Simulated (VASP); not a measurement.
Runs of VASP 6.6.1 on BP. Symmetry: F-43m, No. 216, cubic system. The conventional cell has a = 4.538 Å, b = 4.538 Å, c = 4.538 Å, α = 90.00°, β = 90.00°, γ = 90.00°. P (site symmetry -43m) has 4 B at 1.97 Å as nearest neighbours. B (site symmetry -43m) is surrounded by 4 P at 1.97 Å. 

| task | level | potentials or basis | spin | cell | cutoff (eV) | smearing | optimiser | other keys | gap on the mesh (eV) | pressure (GPa) |
| --- | --- | --- | --- | --- | --- | --- | --- | --- | --- | --- |
| relaxation of the atoms | r2SCAN+rVV10 | VASP PAW PBE potentials, release 64 (P, B) | collinear, ferromagnetic start | atoms relaxed from: cell strained at random at fixed volume | 520 | gaussian 0.05 eV | - | - | 0.81 | -1.1 |
| single point | r2SCAN+rVV10 | VASP PAW PBE potentials, release 64 (P, B) | off | as given | 520 | gaussian 0.05 eV | - | ALGO = Fast | 1.42 | -1.3 |
| electron localisation function | vdW-DF-cx | VASP PAW PBE potentials, release 64 (P, B_s) | off | as given | 700 | fermi-dirac 0.02 eV | - | ENCUT = 700 | (b) | (a) |
| relaxation of cell and atoms | SCAN+MBD-FI | VASP PAW PBE potentials, release 64 (P, B) | off | relaxed | 600 | tetrahedron | vasp | - | 1.52 | 0.1 |

Alike in all rows: k mesh 10 × 10 × 10.

Question: Fill in the values left out.

Answer: (a) 0.2; (b) 1.21.

Caveats: the PAW data sets were made with another functional, which shifts forces and pressure a little.

A k mesh can miss the band edges.

Runs at the PBE level aren't shown here.

Cost: 4 timed runs behind this (inputs of 2 atoms) needed 38 s to 14 min of wall time each, on one MPI rank of Intel Xeon Platinum 8488C (Sapphire Rapids). Launch command of the longest: `mpirun -np 1 vasp_std > vasp.out`. The hosts were shared with other jobs.
